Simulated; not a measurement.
## TiAu: the effect of target pressure

TiAu:

```xyz
2
Lattice="2.9865 0.0000 0.0000 -1.4932 2.5864 0.0000 0.0000 0.0000 4.5540" Properties=species:S:1:pos:R:3 pbc="T T T"
Au    0.0000    1.7242    2.2770
Ti    0.0000    0.0000    0.0000
```

Measurements of this composition are mostly on another form, of space group No. 51.

Alike in all runs:

| Item | Value |
| --- | --- |
| Program | unnamed code |
| Task | relaxation of cell and atoms |
| Functional | PBEsol |
| Potentials or basis | all-electron LAPW, scalar-relativistic |
| Basis error allowed | 0.001 eV/atom |
| k mesh | 10 × 10 × 6 |
| Occupations | fermi-dirac, width 0.05 eV |
| Spin | no spin polarisation |

Each run relaxes the cell or the atoms first.

Q: One run gave: relaxed volume 15.54 Å³/atom. Which target pressure did it use?
A. 0 GPa
B. 10 GPa
C. 5 GPa
D. 20 GPa
E. 30 GPa

A: B.

```csv
target pressure,relaxed volume (Å³/atom)
0 GPa,16.52
5 GPa,15.97
10 GPa,15.54
20 GPa,14.85
30 GPa,14.29
```

Caveats: the volume moved by over 15 % (some runs).

Cost: 5 timed runs behind this (PBEsol cell relaxation; inputs of 2 atoms) took 4.2 to 5.1 min of wall time each (median 4.5 min), on one thread of Intel Xeon at 2.5 GHz (Skylake/Cascade Lake). The hosts were shared with other jobs. The program was a development build.
